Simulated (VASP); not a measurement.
# Electronic algorithm: 16 tests in VASP, spin susceptibility from a Zeeman field

In 16 series on 15 materials only this choice changed; each option is compared with the first row's run of the same material. Wanted: spin response within 6 %; stoner enhancement within 4 %.

| Electronic algorithm | Runs | Within half of the tolerance | Further off | No result | Median time against the first row |
|---|---|---|---|---|---|
| Normal | 16 | 16 | 0 | 0 | 1 |
| Fast | 16 | 16 | 0 | 0 | 1.17 |

Times are compared on one kind of processor with the same number of cores, for runs of at least five seconds.

Among the options that agree in at least nine runs of ten, no other saves much time. All of them give the same answer within the tolerance, so only the time decides.

Materials: Al₂Pt, Au, Ca, Hf, In, K, Mg, Os, PdIn, Rh, Sn, Ti, Tl, V, Zr.

Time and hardware: 16 timed runs behind this needed 24 min to 2.8 h of wall time each (median 59 min), on 4 MPI ranks of various AMD EPYC and Intel Xeon processors. Launch command: `mpirun -np 4 vasp_std > vasp.out`. The hosts were shared with other jobs.
